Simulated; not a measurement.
## SiTe2 under changes of volume

One of the cells (29.516 Å³/atom); the others are scaled copies at fixed shape and fractional positions:

```
Te Si
1.0
     3.80047    0.00000    0.00000
    -1.90024    3.29130    0.00000
     0.00000    0.00000    7.07909
Te Si
2 1
Direct
  0.66667 0.33333 0.22659
  0.33333 0.66667 0.77341
  0.00000 0.00000 0.00000
```

The cell comes from a database or a generator and needn't be the stable form of this composition.

| Property | Result |
| --- | --- |
| Program | unnamed code |
| Functional | PBEsol |
| Potentials or basis | all-electron LAPW, scalar-relativistic |
| Cutoff | 202 eV (chosen from the basis error) |
| Basis error allowed | 0.001 eV/atom |
| k mesh | 8 × 8 × 4 |
| Occupations | fermi-dirac, width 0.05 eV |
| Spin | no spin polarisation |

```csv
volume (Å³/atom),energy over the lowest point (meV/atom),pressure (GPa),largest force (eV/Å)
27.745,?,?,?
28.336,0.40,0.7,0.425
28.926,0.00,-0.5,0.246
29.516,3.79,-1.5,0.080
30.107,11.30,-2.5,0.073
30.697,22.18,-3.3,0.214
31.287,36.01,-4.1,0.344
```

Task: What does the run at 27.745 Å³/atom give?

Result: Energy over the lowest point 5.51 meV/atom; pressure 2.1 GPa; largest force 0.619 eV/Å.

Worked out: A Birch-Murnaghan fit of order 3 (a polynomial in V^(-2/3)) to the other rows has its minimum at 28.68 Å³/atom with B0 = V·E''(V) = 58 GPa and B' = 4.5 at fixed shape and positions, which overstates the stiffness. It gives 5.49 meV/atom at 27.745 Å³/atom, against the run's 5.51, and -dE/dV = 2.1 GPa, against 2.1.

Energies are extrapolated to zero smearing.

Caveats: this functional lacks dispersion, which binds the layers, so the pressure and a relaxed spacing across them are unreliable.

Timing: 7 timed runs behind this (PBEsol single point; inputs of 3 atoms) took 6.4 to 7.1 s of wall time each (median 7 s), on 2 threads of Arm Neoverse V2. Launch command: `dft run input.yaml --threads 2 --pin off --max-ram 8192MiB --backend cpu --events-out ev --progress --plain --runs-dir out`. The hosts were shared with other jobs. The program was a development build.
